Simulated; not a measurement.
Crystal: ZrPbO3.

```
CELL_PARAMETERS angstrom
4.20893 0.00000 0.00000
0.00000 4.20893 0.00000
0.00000 0.00000 4.20893
ATOMIC_POSITIONS crystal
Pb 0.50000 0.50000 0.50000
Zr 0.00000 0.00000 0.00000
O 0.00000 0.50000 0.00000
O 0.00000 0.00000 0.50000
O 0.50000 0.00000 0.00000
```

The cell is a database's computed one.

- Program: an electronic-structure code
- Task: single point
- Functional: PBEsol
- Potentials or basis: built-in PAW
- Cutoff: 420 eV (not typed: the program's choice for these potentials)
- k mesh: 6 × 6 × 6
- Occupations: fermi-dirac, width 0.05 eV
- Spin: no spin polarisation

On this cell: pressure -7.4 GPa; largest force zero by symmetry; band gap on the k mesh 2.19 eV, indirect (least direct gap 2.34 eV).

The same run follows on a disturbed copy (atoms moved at random, drawn with an rms of 0.05 Å):

```
Pb Zr O
1.0
     4.20893    0.00000    0.00000
     0.00000    4.20893    0.00000
     0.00000    0.00000    4.20893
Pb Zr O
1 1 3
Direct
  0.49939 0.50042 0.50084
  0.99647 0.00462 0.00465
  0.99196 0.49880 0.00246
  0.01083 0.00919 0.48914
  0.50011 0.00322 0.00910
```

Task: What does the disturbed cell give?

Result: The energy moves by +6.3 meV/atom; pressure -7.1 GPa; largest force 0.801 eV/Å; band gap on the k mesh 2.19 eV, indirect (least direct gap 2.34 eV).

Forces on the atoms (eV/Å):
```
Pb  -0.055 -0.066 -0.086
Zr   0.098 -0.151 -0.348
O    0.022  0.320 -0.173
O   -0.025 -0.058  0.798
O   -0.039 -0.044 -0.191
```

Stress tensor (GPa, compression positive):
```
-7.16 -0.02 -0.01
-0.02 -7.20 -0.04
-0.01 -0.04 -6.82
```

Caveats: spin-orbit coupling is left out, which as a rule narrows the gap of such compounds by several tenths of an eV; the PAW data sets come from PBE, with cores solved anew for the run's functional, which leaves a small shift of forces and pressure.

A k mesh can miss the band edges.

Timing: of two timed runs behind this (PBEsol single point; inputs of 5 atoms), the shorter took 1.7 s of wall time and the longer 11 s, on one thread of Intel Xeon at 2.3 GHz. Launch command: `dft run input.yaml --threads 1 --pin off --max-ram 3584MiB --backend cpu --events-out ev --progress --plain --runs-dir out`. The hosts were shared, and the program was a development build.
